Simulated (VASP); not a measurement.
**Ba2TiO4 under changes of volume**

One of the cells (20.306 Å³/atom); the others are scaled copies at fixed shape and fractional positions:

```
Ba Ti O
1.0
     4.00842    0.00000    0.00000
     0.00000    4.00842    0.00000
     0.00000    0.00000    8.84635
Ba Ti O
2 1 4
Direct
  0.00000 0.00000 0.27443
  0.00000 0.00000 0.72557
  0.50000 0.50000 0.50000
  0.50000 0.00000 0.50000
  0.50000 0.50000 0.27338
  0.50000 0.50000 0.72662
  0.00000 0.50000 0.50000
```

The cell comes from a database or a generator and needn't be the stable form of this composition.

```yaml
Program: VASP 6.6.1
Functional: PBE
Potentials_or_basis: VASP PAW PBE potentials, release 64 (Ba_sv, Ti_sv, O)
Cutoff: 520 eV
k_mesh: 7 × 7 × 3
Occupations: fermi-dirac, width 0.05 eV
Spin: no spin polarisation
```

```tsv
volume (Å³/atom)	energy over the lowest point (meV/atom)	pressure (GPa)	gap on the mesh (eV)	largest force (eV/Å)
18.713	21.86	6.7	2.00	0.535
19.111	8.18	4.2	1.97	0.318
19.509	?	?	?	?
20.306	0.00	-1.9	1.89	0.239
20.704	6.39	-3.5	1.86	0.396
21.102	16.57	-4.9	1.83	0.541
```

**Question.** What does the run at 19.509 Å³/atom give?

**Answer.** Energy over the lowest point 0.39 meV/atom; pressure 1.9 GPa; gap on the mesh 1.95 eV; largest force 0.118 eV/Å.

Worked out: A Birch-Murnaghan fit of order 3 (a polynomial in V^(-2/3)) to the other rows has its minimum at 19.92 Å³/atom with B0 = V·E''(V) = 95 GPa and B' = 4.5 at fixed shape and positions, which overstates the stiffness. It gives 0.37 meV/atom at 19.509 Å³/atom, against the run's 0.39, and -dE/dV = 2.0 GPa, against 1.9. A straight line through the other rows of the gap, of slope -1.39 eV per unit of ln V, gives 1.94 eV, against the run's 1.95.

Energies are extrapolated to zero smearing.

Caveats: spin-orbit coupling is left out, which moves the levels of the heavy elements; an odd mesh through Γ misses points on the zone boundary, where band edges often lie.

Timing: 6 timed runs behind this (PBE equation of state; inputs of 7 atoms) took 2.4 to 3.1 min of wall time each (median 2.6 min), on one MPI rank of Intel Xeon Platinum 8259CL (Skylake/Cascade Lake). Launch command: `mpirun -np 1 vasp_std > vasp.out`. The hosts were shared, so the times are rough.
